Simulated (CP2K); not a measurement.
Here is a CP2K 2026.2 calculation.

alas_bands.inp

```
&GLOBAL
  PROJECT alas_bands
  RUN_TYPE ENERGY
  PRINT_LEVEL LOW
&END GLOBAL
&FORCE_EVAL
  METHOD QS
  &DFT
    BASIS_SET_FILE_NAME BASIS_MOLOPT_UZH
    POTENTIAL_FILE_NAME POTENTIAL_UZH
    &MGRID
      CUTOFF 675
      REL_CUTOFF 60
      NGRIDS 4
    &END MGRID
    &QS
      METHOD GPW
      EPS_DEFAULT 1.0E-10
    &END QS
    &KPOINTS
      SCHEME MONKHORST-PACK 8 8 8
      GAMMA_CENTERED T
      SYMMETRY T
      SYMMETRY_BACKEND SPGLIB
    &END KPOINTS
    &SCF
      SCF_GUESS ATOMIC
      EPS_SCF 1.0E-6
      MAX_SCF 100
      ADDED_MOS 10
      CHOLESKY OFF
      EPS_EIGVAL 1.0E-7
      &DIAGONALIZATION ON
        ALGORITHM STANDARD
      &END DIAGONALIZATION
      &MIXING ON
        METHOD BROYDEN_MIXING
        ALPHA 0.4
        BETA 1.5
        NBUFFER 8
      &END MIXING
      &SMEAR ON
        METHOD FERMI_DIRAC
        ELECTRONIC_TEMPERATURE 580.23
      &END SMEAR
    &END SCF
    &XC
      &XC_FUNCTIONAL
        &MGGA_X_TB09
        &END MGGA_X_TB09
        &LDA_C_PW
        &END LDA_C_PW
      &END XC_FUNCTIONAL
    &END XC
    &PRINT
      &KPOINTS ON
      &END KPOINTS
      &MULLIKEN ON
      &END MULLIKEN
      &MO ON
        ENERGIES T
        OCCUPATION_NUMBERS T
        &EACH
          QS_SCF 0
        &END EACH
        ADD_LAST NUMERIC
      &END MO
      &LOWDIN ON
      &END LOWDIN
      &HIRSHFELD ON
        SHAPE_FUNCTION DENSITY
      &END HIRSHFELD
      &BAND_STRUCTURE
        FILE_NAME bands.bs
        ADDED_MOS 6
        &KPOINT_SET
          UNITS B_VECTOR
          NPOINTS 8
          SPECIAL_POINT GAMMA 0.00000000 0.00000000 0.00000000
          SPECIAL_POINT X 0.50000000 0.00000000 0.50000000
          SPECIAL_POINT W 0.50000000 0.25000000 0.75000000
          SPECIAL_POINT K 0.37500000 0.37500000 0.75000000
          SPECIAL_POINT GAMMA 0.00000000 0.00000000 0.00000000
          SPECIAL_POINT L 0.50000000 0.50000000 0.50000000
          SPECIAL_POINT U 0.62500000 0.25000000 0.62500000
          SPECIAL_POINT W 0.50000000 0.25000000 0.75000000
          SPECIAL_POINT L 0.50000000 0.50000000 0.50000000
          SPECIAL_POINT K 0.37500000 0.37500000 0.75000000
        &END KPOINT_SET
        &KPOINT_SET
          UNITS B_VECTOR
          NPOINTS 8
          SPECIAL_POINT U 0.62500000 0.25000000 0.62500000
          SPECIAL_POINT X 0.50000000 0.00000000 0.50000000
        &END KPOINT_SET
      &END BAND_STRUCTURE
    &END PRINT
  &END DFT
  &SUBSYS
    &CELL
      ABC 4.0027900669 4.0027900670 4.0027900669
      ALPHA_BETA_GAMMA 59.9999999999 59.9999999994 59.9999999997
      PERIODIC XYZ
    &END CELL
    &COORD
      SCALED
      As  0.7500000000 0.7500000000 0.7500000000
      Al  0.0000000000 0.0000000000 0.0000000000
    &END COORD
    &KIND As
      BASIS_SET TZVP-MOLOPT-PBE-GTH-q5
      POTENTIAL GTH-PBE-q5
    &END KIND
    &KIND Al
      BASIS_SET TZVP-MOLOPT-PBE-GTH-q3
      POTENTIAL GTH-PBE-q3
    &END KIND
    &PRINT
      &ATOMIC_COORDINATES ON
      &END ATOMIC_COORDINATES
      &CELL ON
      &END CELL
    &END PRINT
  &END SUBSYS
  &PRINT
    &FORCES ON
    &END FORCES
  &END PRINT
&END FORCE_EVAL
```

Potentials or basis: POTENTIAL_UZH As GTH-PBE-q5, Al GTH-PBE-q3; TZVP-MOLOPT-PBE-GTH basis.

Run with:

```console
$ OMP_NUM_THREADS=1 cp2k.psmp -i alas_bands.inp -o alas_bands.out
```

(1) What does it give for the band gap on the k mesh?

(2) Predict the Hirshfeld charges.

(3) Estimate the Mulliken charges.

Results:

(1) 1.87 eV, indirect (least direct gap 2.95 eV).

(2) As -0.22; Al +0.22 e.

(3) As -0.78; Al +0.78 e.

Caveat: this is a model potential without an energy functional, so only levels have meaning; the basis of atomic orbitals isn't converged, which shifts pressures, moduli and gaps.

Timing: the TB-mBJ band structure behind this (2 atoms in its input) took 2.3 min of wall time on one thread of Intel Xeon 6975P-C (Granite Rapids). The host was shared, so the time is rough.
